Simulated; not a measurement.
# Two states of GdAl$_{3}$Pd$_{2}$

```yaml
crystal:
  lattice:
    - [5.47668, 0.00000, 0.00000]
    - [-2.73834, 4.74295, 0.00000]
    - [0.00000, 0.00000, 4.25965]
  atoms:
    - { symbol: Gd, position: [0.00000, 0.00000, 0.00000] }
    - { symbol: Pd, position: [0.33330, 0.66670, 0.00000] }
    - { symbol: Pd, position: [0.66660, 0.33330, 0.00000] }
    - { symbol: Al, position: [0.50000, 0.00000, 0.50000] }
    - { symbol: Al, position: [0.50000, 0.50000, 0.50000] }
    - { symbol: Al, position: [0.00000, 0.50000, 0.50000] }
```

Level: PBE; 420 eV; 5×5×6 Γ-centred mesh; cold occupations (width 0.083 eV); the program, fixed geometry.

State A: Gd1 up (collinear spin). State B: no moments (no spin polarisation).

Q: Which state is lower, and how do they differ?

A: State A is lower by 1261.4 meV an atom at zero smearing; in free energy at this smearing B lies +1264.2 meV an atom from A.

```tsv
state	free energy (meV/atom)	largest moment in a small sphere (μB)	net moment (μB/cell)	gap on mesh (eV)	pressure (GPa)	largest force (eV/Å)
A	0.0	6.98	7.03	metal	-2.8	0.00
B	1264.2	0.00	0.00	metal	-2.2	0.00
```

Origin: a database entry at a rescaled volume. Caveats: f shells without a U or exact exchange are poorly placed; open f shell without moments.

Timing: of two timed runs behind this (inputs of 6 atoms), the shorter needed 93 s of wall time and the longer 2.2 min, on one thread of Intel Xeon Platinum 8488C (Sapphire Rapids). Launch command: `dft run input.yaml --threads 1 --pin off --max-ram 2560MiB --backend cpu --events-out ev --progress --plain --runs-dir out`. The hosts were shared with other jobs. The program was a development build.
